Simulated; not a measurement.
# MgO: energy above lowest point against volume scale

Results calculated with an electronic-structure code, not measured. Free energy against uniform scaling of the volume at fixed shape and fractions; periodic cell, basis, potentials, k mesh and filling as listed.

The cell before it is scaled or strained (space group P6_3mc, No. 186):
```
CELL_PARAMETERS angstrom
3.30780 0.00000 0.00000
-1.65390 2.86460 0.00000
0.00000 0.00000 4.98290
ATOMIC_POSITIONS crystal
Mg 0.33333 0.66667 0.00216
Mg 0.66667 0.33333 0.50216
O 0.33333 0.66667 0.40244
O 0.66667 0.33333 0.90244
```

Settings of every row: functional PBEsol; dispersion none; potentials PAW; wave cutoff 500 eV; density cutoff 2000 eV; k mesh 12x12x4; k shift 0x0x0; occupations fermi dirac; smearing width 0.1 eV; spin none; SCF threshold exponent -9.

Limits: the cell comes from a prototype or a list of computed structures and needn't be the stable phase.

```
row  volume scale  V (Å³/atom)  energy above lowest point (meV/atom)
  1          0.88       10.387                                  83.2
  2          0.92        10.86                                  35.1
  3          0.96       11.332                                     ?
  4             1       11.804                                     0
  5          1.04       12.276                                   5.7
  6          1.08       12.748                                  23.3
  7          1.12        13.22                                  50.5
```

Question: what energy above lowest point should row 3 give?

Worked fit of energy above lowest point. Take u = (V_r/V)^(2/3) − 1 with V_r = 12.04 Å³ an atom, which is twice the finite (Eulerian) strain; such expansions in the strain, on which the Birch-Murnaghan equation of state is built, carry the rest volume and the bulk modulus. The shown rows have u = 0.10346, 0.07118, 0.01328, -0.01286, -0.03738, -0.06043. Least squares give energy above lowest point = 1.23 − 222.66 × u + 9810.1 × u² meV/atom; a straight line predicts inner rows, each left out in turn, worse (root mean square 25 against 0.031 meV/atom). All shown rows lie on it to the printed digit. Its lowest point lies at u = 0.0113, or V = 11.84 Å³ an atom, and the curvature there gives the bulk modulus at fixed shape and fractions, B = (4/9)(1 + u)² E″(u)/V = 121 GPa. Letting shape and atoms relax would as a rule lower it, by much in layered, chain or molecular crystals. The withheld row has u = 0.04123, so the fit gives 1.23 − 222.66 × (0.04123) + 9810.1 × (0.04123)² = 8.7 meV/atom.

The calculation gave 8.7 meV/atom. The fit meets it to the printed digit.

Timing: 7 timed runs behind this (inputs of 4 atoms) took 4.3 to 5 s of wall time each (median 4.8 s), on one thread of Arm Neoverse V1. The hosts were shared, and the program was a development build.
